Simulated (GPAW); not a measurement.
# SiC (Moissanite 3C) (F-43m) in GPAW: further runs

The runs below take SiC (Moissanite 3C) through band structure, RPA correlation energy, with r2SCAN, PBE.

Program: GPAW 26.7.0. These are calculated values, not measurements. Logs are shortened: lines on timing, memory, paths and dates and some standing lists are left out, and cuts for length are marked. The log counts tension as positive stress, the text compression.

**Measured values to compare with.**

“Insight into the structural, elastic and electronic properties of a new orthorhombic 6O-SiC polytype”, 2020, pmc:7200658 quotes, for a bulk crystal of SiC: band gap 2.4 eV (indirect).

The results are compared with them further down.

## (1) The crystal as given

It takes space group F-43m (No. 216, cubic). The conventional cell has a = 4.358 Å, b = 4.358 Å, c = 4.358 Å, α = 90.00°, β = 90.00°, γ = 90.00°. Si (site symmetry -43m) is surrounded by 4 C at 1.89 Å. C (site symmetry -43m) has 4 Si at 1.89 Å as nearest neighbours.

## (2) Band structure, r2SCAN

run.py

```python
from ase.dft.bandgap import bandgap
from ase.io import read, write
from ase.units import Bohr, GPa
from gpaw import GPAW, PW
from gpaw.elf import elf_from_dft_calculation

atoms = read('SiC.xyz')

calc = GPAW(mode=PW(800),
            xc='MGGA_X_R2SCAN+MGGA_C_R2SCAN',
            kpts={'size': (10, 10, 10), 'gamma': True},
            occupations={'name': 'fermi-dirac', 'width': 0.05},
            nbands=11,
            convergence={'density': 1e-05, 'energy': 1e-05},
            maxiter=150,
            txt='gpaw.txt')
atoms.calc = calc
energy = atoms.get_potential_energy()
forces = atoms.get_forces()
stress = atoms.get_stress()
calc.write('gs.gpw')
write('result.traj', atoms)
print(f'Energy: {energy:.6f} eV')
print('Forces (eV/A):')
print(forces.round(4))
print('Stress (GPa):', (stress / GPa).round(3))
print('Fermi level:', round(calc.get_fermi_level(), 4), 'eV')
print(f'Gap: {bandgap(calc)[0]:.4f} eV, direct: {bandgap(calc, direct=True)[0]:.4f} eV')

# fields on the real-space grid
write('density.cube', atoms, data=calc.get_pseudo_density() * Bohr**3)
write('potential.cube', atoms, data=calc.get_electrostatic_potential())
write('elf.cube', atoms, data=elf_from_dft_calculation(calc).data)

path = atoms.cell.bandpath('GXWKGLUWLK,UX', npoints=60, eps=1e-4)
bs_calc = calc.fixed_density(kpts=path, symmetry='off', nbands=19,
                             convergence={'bands': 'CBM+6.0', 'eigenstates': 1e-6}, txt='bands.txt')
bs = bs_calc.band_structure()
bs.write('bs.json')
print(f'Gap on the path: {bandgap(bs_calc)[0]:.4f} eV')
```

SiC.xyz

```xyz
2
Lattice="0.0000000000 2.1790000000 2.1790000000 2.1790000000 0.0000000000 2.1790000000 2.1790000000 2.1790000000 0.0000000000" Properties=species:S:1:pos:R:3 pbc="T T T"
Si     0.0000000000      0.0000000000      0.0000000000
C      3.2685000000      3.2685000000      3.2685000000
```

Potentials or basis: GPAW PAW data sets (gpaw-data 1.2.1), pw.

On the command line:

```bash
$ OMP_NUM_THREADS=1 python run.py
```

gpaw.txt:

```text
__  _  _
 | _ |_)|_||  |
 |__||  | ||/\| - 26.7.0

Input parameters:
  mode=PW(ecut=800.0),
  convergence={'density': 1e-05, 'energy': 1e-05},
  kpts=MonkhorstPack(size=(10, 10, 10), gamma=True),
  maxiter=150,
  nbands=11,
  occupations=Occupations(name='fermi-dirac', width=0.05),
  xc=XC(name='MGGA_X_R2SCAN+MGGA_C_R2SCAN')

Diagonalizing LCAO Hamiltonian
Converting LCAO to pw mode

                 C

       Si

Atoms  # Å, Bohr magnetons
|   | symbol |        x |        y |        z |    initial magnetic moments |
|---|--------|----------|----------|----------|-----------------------------|
| 0 |     Si | 0.000000 | 0.000000 | 0.000000 | ( 0.0000,  0.0000,  0.0000) |
| 1 |      C | 3.268500 | 3.268500 | 3.268500 | ( 0.0000,  0.0000,  0.0000) |

Unit cell  # Å
| periodic |        x |        y |        z |  lengths |    angles |
|----------|----------|----------|----------|----------|-----------|
|      yes | 0.000000 | 2.179000 | 2.179000 | 3.081571 | 60.000000 |
|      yes | 2.179000 | 0.000000 | 2.179000 | 3.081571 | 60.000000 |
|      yes | 2.179000 | 2.179000 | 0.000000 | 3.081571 | 60.000000 |

Number of symmetries: 24
Symmetry operations  # r_c * U_cc + t_c -> r_c
|    | kind |            matrix            |
|----|------|------------------------------|
|  0 |  E   |  1, 0, 0,  0, 1, 0,  0, 0, 1 |
|  1 |  σ   |  1, 0, 0,  0, 0, 1,  0, 1, 0 |
|  2 |  σ   |  1, 0,-1,  0, 1,-1,  0, 0,-1 |
|  3 |  C3  |  1, 0,-1,  0, 0,-1,  0, 1,-1 |
|  4 |  C3  |  1,-1, 0,  0,-1, 1,  0,-1, 0 |
|  5 |  σ   |  1,-1, 0,  0,-1, 0,  0,-1, 1 |
|  6 |  σ   |  0, 1, 0,  1, 0, 0,  0, 0, 1 |
|  7 |  C3  |  0, 1, 0,  0, 0, 1,  1, 0, 0 |
|  8 |  C2  |  0, 1,-1,  1, 0,-1,  0, 0,-1 |
|  9 |  S4  |  0, 1,-1,  0, 0,-1,  1, 0,-1 |
| 10 |  C3  |  0, 0, 1,  1, 0, 0,  0, 1, 0 |
| 11 |  σ   |  0, 0, 1,  0, 1, 0,  1, 0, 0 |
| 12 |  S4  |  0, 0,-1,  1, 0,-1,  0, 1,-1 |
| 13 |  C3  |  0, 0,-1,  0, 1,-1,  1, 0,-1 |
| 14 |  S4  |  0,-1, 1,  1,-1, 0,  0,-1, 0 |
| 15 |  C2  |  0,-1, 1,  0,-1, 0,  1,-1, 0 |
| 16 |  C3  |  0,-1, 0,  1,-1, 0,  0,-1, 1 |
| 17 |  S4  |  0,-1, 0,  0,-1, 1,  1,-1, 0 |
| 18 |  S4  | -1, 1, 0, -1, 0, 1, -1, 0, 0 |
| 19 |  C3  | -1, 1, 0, -1, 0, 0, -1, 0, 1 |
| 20 |  C3  | -1, 0, 1, -1, 1, 0, -1, 0, 0 |
| 21 |  S4  | -1, 0, 1, -1, 0, 0, -1, 1, 0 |
| 22 |  σ   | -1, 0, 0, -1, 1, 0, -1, 0, 1 |
| 23 |  C2  | -1, 0, 0, -1, 0, 1, -1, 1, 0 |

BZ-sampling:
  Number of BZ points: 1000
  Number of IBZ points: 47

  Monkhorst-Pack size: [10, 10, 10]
  Monkhorst-Pack shift: [0.05, 0.05, 0.05]

K-points  # in reciprocal-cell coordinates
|     |                                coordinates |     weight |
|-----|--------------------------------------------|------------|
|   0 | (  0.00000000,   0.00000000,   0.00000000) | 0.00100000 |
|   1 | (  0.10000000,   0.10000000,   0.00000000) | 0.00600000 |
|   2 | (  0.10000000,   0.10000000,   0.10000000) | 0.00800000 |
|   3 | (  0.20000000,   0.10000000,   0.10000000) | 0.01200000 |
|   4 | (  0.20000000,   0.20000000,   0.00000000) | 0.00600000 |
|   5 | (  0.20000000,   0.20000000,   0.10000000) | 0.02400000 |
|   6 | (  0.20000000,   0.20000000,   0.20000000) | 0.00800000 |
|   7 | (  0.30000000,   0.20000000,   0.10000000) | 0.02400000 |
|   8 | (  0.30000000,   0.20000000,   0.20000000) | 0.02400000 |
|   9 | (  0.30000000,   0.30000000,   0.00000000) | 0.00600000 |
| ... |                                            |            |
|  46 | (  0.50000000,   0.50000000,   0.50000000) | 0.00400000 |

Plane wave coefficients: 1090
Cutoff: 800.0 eV

Spin-components: 1 (collinear spins)
Bands:           11
Projectors:      10
Spin-degeneracy: 2
Datatype:        complex128

Parallelization:
  kpt:    1
  domain: 1
  band:   1

Density:
  Valence electrons: 8.0
  Components: 1
  Grid points: [21 21 21]
  Charge: 0.0  # |e|

Potential:
  Grid points: [21 21 21]

species:
  Si:
    name:    Silicon
    Z:       14.0
    valence: 4
    core:    10
    charge:  0.0  # [|e|]
    compensation charges:
      type: gauss
      rc: 0.33  # [Å]
      lmax: 2
    cutoffs:
      filter: 1.86  # [Å]
      core: 2.06  # [Å]
    projectors
    | kind |    occ | energy [eV] | rcut [Å] |
    |------|--------|-------------|----------|
    |   3s |  2.000 |     -10.812 |    1.058 |
    |   3p |  2.000 |      -4.081 |    1.058 |
    |    s |        |      16.399 |    1.058 |
    |    p |        |      23.130 |    1.058 |
    |    d |        |       0.000 |    1.058 |

    Using partial waves for Si as LCAO basis

  C:
    name:    Carbon
    Z:       6.0
    valence: 4
    core:    2
    charge:  0.0  # [|e|]
    compensation charges:
      type: gauss
      rc: 0.20  # [Å]
      lmax: 2
    cutoffs:
      filter: 1.14  # [Å]
      core: 1.14  # [Å]
    projectors
    | kind |    occ | energy [eV] | rcut [Å] |
    |------|--------|-------------|----------|
    |   2s |  2.000 |     -13.751 |    0.635 |
    |   2p |  2.000 |      -5.284 |    0.635 |
    |    s |        |      13.461 |    0.635 |
    |    p |        |      21.927 |    0.635 |
    |    d |        |       0.000 |    0.635 |

    Using partial waves for C as LCAO basis

Reference energy: -8913.972366  # eV

eigensolver:
  PPCG
  Converge bands: occupied
  niter=2

density mixing:
  MSR1-Mixer
  Pratt-step length: 0.05
  Maximum mixing coefficient: 0.75
  Old densities: 10
  SVD Regularization: 0.005
  Good broyden scale: 1.0
  Trust region scale: 1.0
  Backstep threshold: 4.0
  History deletion threshold: 6.0
  Fourier metric: weight=20.0, sigma=0.015

occupation numbers:
  Fermi-Dirac:
    width: 0.0500  # eV

poisson solver:
  ecut: 6400.0  # eV

xc functional:
  name: MGGA_X_R2SCAN+MGGA_C_R2SCAN with 2 nearest neighbor stencil

convergence criteria:
- Maximum integral of absolute [dens]ity change: 1e-05 electrons / valence electron
- Maximum [total energy] change in last 3 cyles: 1e-05 eV / valence electron
- Maximum integral of absolute [eigenst]ate change: 4e-08 eV^2 / valence electron
maximum number of iterations: 150

SCF iterations
|iter     | |      energy | eigst |  dens |
|---------|-|-------------|-------|-------|
|iter:   1| |  -21.730689 | -0.06 |       |
|iter:   2| |  -20.080852 | -1.41 | -0.58 |
|iter:   3| |  -19.105332 | -0.81 | -0.62 |
|iter:   4| |  -19.130850 | -2.59 | -1.36 |
|iter:   5| |  -19.136313 | -3.05 | -1.66 |
|iter:   6| |  -19.136422 | -5.09 | -2.57 |
|iter:   7| |  -19.136446 | -5.61 | -3.11 |
|iter:   8| |  -19.136447c| -6.91 | -3.93 |
|iter:   9| |  -19.136447c| -8.22c| -4.59 |
|iter:  10| |  -19.136447c| -8.96c| -5.52c|

Converged in 10 steps
Energy contributions relative to reference atoms: (reference = -8913.972366)

Energy contributions:
  Kinetic:          12.207040
  Coulomb:          -9.702983
  Zero:             -0.026723
  External:          0.000000
  Xc:              -21.613781
  Entropy:          -0.000000
  Spinorbit:         0.000000
  ----------------------------
  Free energy:     -19.136447
  Extrapolated:    -19.136447

dipole moment: (-8.073302, -8.073302, -8.073302)  # |e|*Ang

Fermi level: 9.014
Eigenvalues  # (at kpt = [0.000, 0.000, 0.000])
| band index |      eig [eV] | occ [0-2] |
|------------|---------------|-----------|
|          0 |        -8.058 |     2.000 |
|          1 |         8.122 |     2.000 |
|          2 |         8.122 |     2.000 |
|          3 |         8.122 |     2.000 |
|          4 |        15.019 |     0.000 |
|          5 |        15.988 |     0.000 |
|          6 |        15.988 |     0.000 |
|          7 |        15.988 |     0.000 |
|          8 |        23.306 |     0.000 |
|          9 |        23.306 |     0.000 |
|         10 |        25.899 |     0.000 |

Gap: 1.745 eV
Transition (v -> c):
  (s=0, k=0, n=3, [0.00, 0.00, 0.00]) -> (s=0, k=41, n=4, [0.50, 0.50, 0.00])
Direct/indirect transitions are different
Direct gap: 5.080 eV
Transition at: (s=0, k=41, n=3, [0.50, 0.50, 0.00])

Forces  # eV/Ang
|        x |        y |        z |
|----------|----------|----------|
|  0.00000 | -0.00000 | -0.00000 |  # Si   0
| -0.00000 |  0.00000 | -0.00000 |  # C    1

Stress tensor  # eV/Ang^3
|         x |         y |         z |
|-----------|-----------|-----------|
| -0.005992 | -0.000000 |  0.000000 |
| -0.000000 | -0.005992 |  0.000000 |
|  0.000000 |  0.000000 | -0.005992 |

# Writing to gs.gpw (mode='')
```

Wall time 79 s (1 thread of Arm Neoverse V1, shared host); peak memory 0.24 GiB.

What came out:

| Item | Value |
| --- | --- |
| Free energy | -19.1364 eV |
| Pressure | 1.0 GPa |
| Band gap on the k mesh | 1.74 eV, indirect (least direct gap 5.08 eV) |
| Band gap along the path | 1.74 eV, indirect (least direct gap 5.08 eV) |

Levels at the corners of the path, in eV from the valence-band top:
| point | band 1 | band 2 | band 3 | band 4 | band 5 | band 6 |
| --- | --- | --- | --- | --- | --- | --- |
| Γ | -16.18 | 0.00 | 0.00 | 0.00 | 6.90 | 7.87 |
| X | -11.10 | -8.05 | -3.34 | -3.34 | 1.74 | 4.82 |
| W | -10.88 | -7.23 | -5.18 | -4.81 | 5.74 | 10.17 |
| K | -11.10 | -7.50 | -5.72 | -2.72 | 3.56 | 8.42 |
| Γ | -16.18 | 0.00 | 0.00 | 0.00 | 6.90 | 7.87 |
| L | -12.56 | -8.82 | -1.11 | -1.11 | 6.01 | 7.76 |
| U | -11.10 | -7.50 | -5.72 | -2.72 | 3.56 | 8.42 |
| W | -10.88 | -7.23 | -5.18 | -4.81 | 5.74 | 10.17 |
| L | -12.56 | -8.82 | -1.11 | -1.11 | 6.01 | 7.76 |
| K | -11.10 | -7.50 | -5.72 | -2.72 | 3.56 | 8.42 |
| U | -11.10 | -7.50 | -5.72 | -2.72 | 3.56 | 8.42 |
| X | -11.10 | -8.05 | -3.34 | -3.34 | 1.74 | 4.82 |

Caveat: the PAW data sets were made with another functional, which shifts forces and pressure a little.

(Continued in part 2 of 3.)
